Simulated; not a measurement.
Input and command of a calculation (plane waves; scalar-relativistic PAW potentials unless the input names others):

```yaml
crystal:
  lattice:
    - [3.8597823604, 0.0, 0.0]
    - [0.0, 4.2457605964, 0.0]
    - [0.0, 0.0, 5.4997241132]
  atoms:
    - { symbol: "Y", position: [0.5, 0.0, 0.7095573137] }
    - { symbol: "Y", position: [0.0, 0.5, 0.2904426863] }
    - { symbol: O, position: [0.0, 0.0, 0.5] }
    - { symbol: O, position: [0.5, 0.5, 0.5] }
    - { symbol: F, position: [0.5, 0.5, 0.0] }
    - { symbol: F, position: [0.0, 0.0, 0.0] }
basis:
  ecutwfc: 420
  ecutrho_ratio: 4
kpoints:
  mp_grid: { grid: [6, 6, 4] }
hamiltonian:
  xc: revpbe
scf:
  occupations: { method: gaussian, width: 0.05 }
  algorithm: direct_min
output:
  forces: true
  eigenvalues: true
  stress: true
```

```bash
dft run input.yaml --threads 1 --pin off --max-ram 2560MiB --backend cpu --events-out ev --progress --plain --runs-dir out
```

Abridged log:
```
Basis set: ecut = 420 eV, 1785 PW (Γ), exchange–correlation on 54×60×80 points (8 copies of the dense FFT grid, shifted against one another)
Bands: 30, of which v1, the nominal top of the filled ones, is band 24 counted from 1 (23 counted from 0)
Symmetry: 8 space group operations
k-points: 48 of 144
SCF iter   1: F=—  HF=-10476.282049 eV  |F-HF|=—  |Δ(HF+E_count)|=         —  Δρ=3.28e-3  dr2=8.68e-3  ethr=1.77e-3  ⟨swp⟩=5.5  Hψ=6117  notcnv=0
SCF iter   2: F=—  HF=-10476.285069 eV  |F-HF|=—  |Δ(HF+E_count)|=   3.02e-3  Δρ=3.62e-3  dr2=7.22e-3  ethr=1.81e-5  ⟨swp⟩=4.1  Hψ=4476  notcnv=0  defer=3
SCF iter   3: F=—  HF=-10476.283121 eV  |F-HF|=—  |Δ(HF+E_count)|=   1.95e-3  Δρ=5.98e-4  dr2=2.27e-4  ethr=3.47e-7  ⟨swp⟩=4.0  Hψ=6113  notcnv=0
SCF iter   4: F=—  HF=-10476.283066 eV  |F-HF|=—  |Δ(HF+E_count)|=   5.51e-5  Δρ=1.15e-4  dr2=7.65e-6  ethr=1.80e-7  ⟨swp⟩=3.0  Hψ=2843  notcnv=0
SCF iter   5: F=—  HF=-10476.283064 eV  |F-HF|=—  |Δ(HF+E_count)|=   2.03e-6  Δρ=2.08e-5  dr2=3.30e-7  ethr=6.07e-9  ⟨swp⟩=4.1  Hψ=3293  notcnv=0
SCF iter   6: F=-10476.283064 eV  HF=-10476.283064 eV  |F-HF|=1.92e-8  |Δ(HF+E_count)|=   6.30e-8  Δρ=6.36e-6  dr2=2.24e-8  ethr=2.62e-10  ⟨swp⟩=3.9  Hψ=3311  notcnv=0
the search or the solves at the SCF's close seem to have found levels that the self-consistency loop had missed (the run counts 1). By its estimate they hold under 1e-12 electrons; where the run keeps them, the occupations were computed again with them
SCF 1 converged in 6 iterations: F = -10476.283064 eV  dr2 = 2.24e-8
  Residual-converged pass: ⟨swp⟩=3.0  Hψ=3276  notcnv=0  max |occ|·‖R‖ = 6.5e-6 eV (tolerance 6.7e-6 eV) dr2=2.35e-8  dr2_onsite=1.56e-9  max |Δocc| = 0.0e0
SCF converged after 6 iterations
Stability not checked: this state was not tested for a lower state beside it, because a direct minimisation reached the state, and no test of it is asked (direct_minimisation; see scf.lower_state_search)
Free energy (F): -10476.283064 eV
Harris-Foulkes:  -10476.283064 eV  (|F-HF|=1.92e-8)
Internal energy: -10476.283064 eV  (E = F + TS)
E sigma→0 (E₀):  -10476.283064 eV
Fermi energy:    9.324883 eV
--- Forces (eV/Å), atoms counted from 1 ---
  atom   1  Y      0.00000000     0.00000000    -0.60885849
  atom   2  Y      0.00000000     0.00000000     0.60885849
  atom   3  O      0.00000000     0.00000000    -0.26288763
  atom   4  O      0.00000000     0.00000000     0.26288763
  atom   5  F      0.00000000     0.00000000     0.00760738
  atom   6  F      0.00000000     0.00000000    -0.00760738
--- Stress (GPa, compression-positive) ---
       -6.909300       0.000000       0.000000
        0.000000     -13.220675       0.000000
        0.000000       0.000000      -1.226117
  P = ⅓ Tr σ = -7.1187 GPa (-71.187 kbar)
```

Apart from outputs and empty bands, the input differs from a reference run on usual settings in basis.ecutrho_ratio: not typed → 4; hamiltonian.xc: "pbe" → "revpbe"; scf.algorithm: not typed → "direct_min". The reference, at the same geometry (not necessarily relaxed), gave pressure -9.69 GPa, largest force 0.596 eV/Å, gap on the mesh 4.39 eV. This run converged in 6 SCF iterations (reference: 7) with a total energy on another zero, pressure -7.12 GPa, largest force 0.609 eV/Å, gap on the mesh 4.61 eV.

The run took 11 s on 1 thread of Intel(R) Xeon(R) 6975P-C (Granite Rapids), on a shared host, peak memory 0.6 GiB.